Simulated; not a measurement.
WS2: the effect of functional

The system is WS2.

```xyz
3
Lattice="1.6100 0.9295 6.2842 -1.6100 0.9295 6.2842 0.0000 -1.8590 6.2842" Properties=species:S:1:pos:R:3 pbc="T T T"
W     0.0000    0.0000    0.0000
S     0.0000    0.0000   10.9534
S     0.0000    0.0000   14.1451
```

Measurements of this composition are mostly on another form, of space group No. 194.

The cell isn't the ideal one: volume scaled by 1.06.

Alike in all runs:

| Item | Value |
| --- | --- |
| Program | unnamed code |
| Task | single point |
| Potentials or basis | all-electron LAPW, scalar-relativistic |
| Cutoff | 252 eV (chosen from the basis error) |
| Basis error allowed | 0.002 eV/atom |
| k mesh | 10 × 10 × 10 |
| Occupations | fermi-dirac, width 0.05 eV |
| Spin | no spin polarisation |

| functional | gap on the mesh (eV) | pressure (GPa) | largest force (eV/Å) |
| --- | --- | --- | --- |
| LDA | 1.04 | -11.8 | 1.45 |
| PBEsol | ? | ? | ? |
| r2SCAN | 1.22 | -6.5 | 1.28 |

Question: What does the run with functional PBEsol give?

Answer: gap on the mesh 1.07 eV; pressure -9.1 GPa; largest force 1.28 eV/Å.

Caveats: spin-orbit coupling is left out, which moves the levels of the heavy elements; forces of over 1 eV/Å show positions far from the minimum, so gaps and moduli don't describe the material at rest.

A k mesh can miss the band edges.

Wall times with 3 atoms in the input: LDA single point, 46 s on 2 threads of Arm Neoverse V2; r2SCAN single point, 47 s on 2 threads of Arm Neoverse V2; PBEsol single point, 69 s on 2 threads of Arm Neoverse V1. Each time covers all that its run computed. The hosts were shared, and the program was a development build.
